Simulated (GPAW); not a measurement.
Runs of GPAW 26.7.0 on TiSe2. The structure is trigonal, space group P-3m1 (No. 164). Conventional cell: a = 3.536 Å, b = 3.536 Å, c = 6.004 Å, α = 90.00°, β = 90.00°, γ = 120.00°. Se (site symmetry 3m) is surrounded by 3 Ti at 2.55 Å. Ti (site symmetry -3m) has 6 Se at 2.55 Å as nearest neighbours. 

| task | level | potentials or basis | spin | k mesh | band path | band points | spin axis theta (degrees) | spin axis phi (degrees) | ranks | mesh quality | largest force (eV/Å) |
| --- | --- | --- | --- | --- | --- | --- | --- | --- | --- | --- | --- |
| band structure | PBEsol | PAW data sets generated in the run's folder for this functional, pw | SOC, no magnetisation | 6 × 6 × 3 | GMKGALHA,LM,KH | 60 | 0 | 0 | - | not flagged | 0.04 |
| band structure | C09-vdW | GPAW PAW data sets (gpaw-data 1.2.1), pw | SOC, no magnetisation | 6 × 6 × 3 | GMKGALHA,LM,KH | 60 | 90 | 0 | - | not flagged | 0.14 |
| band structure | LDA | the program's PAW data sets (release 1.2.1) made for this functional, pw | non-collinear, zero start, SOC | 4 × 4 × 2 | GMKGALHA,LM,KH | 80 | - | - | 4 | coarse | (a) |
| band structure | vdW-DF2 | GPAW PAW data sets (gpaw-data 1.2.1), pw | SOC, no magnetisation | 6 × 6 × 3 | GMKGALHA,LM,KH | 80 | 90 | 45 | - | not flagged | 0.59 |

Alike in all rows: cell as given; cutoff (eV) 600; smearing fermi-dirac 0.05 eV.

Estimate the missing entries.

(a) 0.18.

Caveats: some runs use coarse meshes; spin-orbit coupling was added after a scalar SCF, so levels and gaps hold it while energy, forces, pressure and moments don't (some runs); the PAW data sets were made with another functional, which shifts forces and pressure a little (some runs).

Runs at the PBE level aren't shown here.

Wall time of the runs with 3 atoms in the input: C09-vdW band structure with spin-orbit coupling, 28 s on one thread; PBEsol band structure with spin-orbit coupling, 29 s on one thread; vdW-DF2 band structure with spin-orbit coupling, 34 s on one thread; LDA band structure with spin-orbit coupling, 7.7 min on 4 MPI ranks. They ran on AMD EPYC 9R14 (Zen 4) or Arm Neoverse N1. The times give a sense of scale, and aren't a controlled comparison. The hosts were shared, so the times are rough.
